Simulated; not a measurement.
How Fe converges under different mixers and occupations

System: Fe, an experimental structure (space group Im-3m); the cell holds 1 atom. Source: COD entry 2300202; it may be a high-temperature, high-pressure or metastable form.

```xyz
1
Lattice="-1.4137 1.4137 1.4137 1.4137 -1.4137 1.4137 1.4137 1.4137 -1.4137" Properties=species:S:1:pos:R:3 pbc="T T T"
Fe    0.0000    0.0000    0.0000
```

Atoms are numbered from 1 in the order listed.

The calculation used an electronic-structure code, DFT, PBE, PAW, plane waves, scalar-relativistic.

```
Plane-wave cutoff : 420 eV
k-point mesh      : 14×14×14 (Γ-centred)
Occupations       : Fermi–Dirac smearing, 0.1 eV
Spin              : collinear, starting moments Fe1 4.00 μB
```

Moments by site are taken inside atomic spheres; the rest lies between them.

The starting density is a sum of atomic densities. β is the mixing step of the charge; the magnetisation has a step of its own, which the program sets unless it is named.

With one magnetic atom in the cell its copies can only be parallel; orders in a larger cell may lie lower. Only one magnetic start was run, with no search, so the state need not be the lowest.

The run was started with:
```sh
dft run input.yaml --threads 2 --pin off --max-ram 5120MiB --backend cpu --events-out ev --progress --plain --runs-dir out
```

Machine: 2 threads of Arm Neoverse V1, with other jobs on the host.

Each row changes the named settings. The search for lower states is off throughout, and rows that name a mixer don't switch to direct minimisation unless they say so. “A, then B” is a new run with the settings A changed by B. Counts include iterations that the program adds to test a close or to solve more bands, and some failed runs stop two short of their limit.

```tsv
settings	iteration limit	outcome	wall time (s)	result against the default run
default SCF settings	default	converged in 9 iterations	1.6	reference
Anderson, β 0.2, history 8, no preconditioner	80	converged in 14 iterations	1.9	the same free energy
0 bands beyond the filled ones	80	input refused	0.06	inconsistent input (scf.n_extra_bands): n_bands = 8 cannot host the net starting moment ∣Σ_I m_I∣ = 4.0000 μB: [...]
0 bands beyond the filled ones, then 12 bands beyond the filled ones	80	converged in 9 iterations	1.9	the same free energy
linear mixing, β 0.7, no preconditioner	80	not converged after 80 iterations	16	cycles
linear mixing, β 0.7, no preconditioner, then a switch to direct minimisation allowed after 20 iterations, with a limit of 80	80	converged in 28 iterations	12	the same free energy
linear mixing, β 0.7, no preconditioner, then β lowered to 0.175	80	converged in 70 iterations	6.5	the same free energy
linear mixing, β 0.7, no preconditioner, then mixing history raised to 8	80	converged in 12 iterations	1.8	the same free energy
linear mixing, β 0.7, no preconditioner, then Kerker preconditioner added	80	not converged after 80 iterations	12	oscillates
Gaussian smearing, width 0.3 eV	80	converged in 8 iterations	1.5	free energy shifted by -5.4 meV/atom, zero-width estimate unchanged
fixed occupations	80	input refused	0.05	inconsistent input (scf.occupations.method, magnetization): a σ = 0 step fill (method: fixed, or a smearing width below the step floor) with no hard lock on the total moment puts the same N_el/2 bands in each spin channel, [...]
fixed occupations, then Fermi–Dirac smearing of 0.1 eV	80	converged in 9 iterations	1.6	the same free energy
density-residual threshold 1e-11 eV	default	converged in 11 iterations	1.7	the same free energy
cutoff in an unknown unit	default	input refused	0.02	YAML parse error: error: line 14 column 12: unknown unit factor `ev/atom` [...]
Broyden, β 0.3, history 2, no preconditioner	80	converged in 14 iterations	2	the same free energy
cutoff 30 eV	80	input refused	0.06	inconsistent input (basis.ecutwfc, kpoints): the smallest per-k basis holds n_pw = 1 plane waves (k-point 0, counted from 0 among those solved) but the deck needs at least 10 band(s) per channel, [...]
```

With the default settings (MSR1 mixing, preconditioner none) the run converges, spin-polarised, site moments Fe1 2.21 μB, total 2.16 μB per cell, no gap on the k-mesh. At the default threshold and band count the same state takes 9 iterations at best (“default SCF settings”) and 70 at worst (“linear mixing, β 0.7, no preconditioner, then β lowered to 0.175”). 6 of 16 runs gave no result.
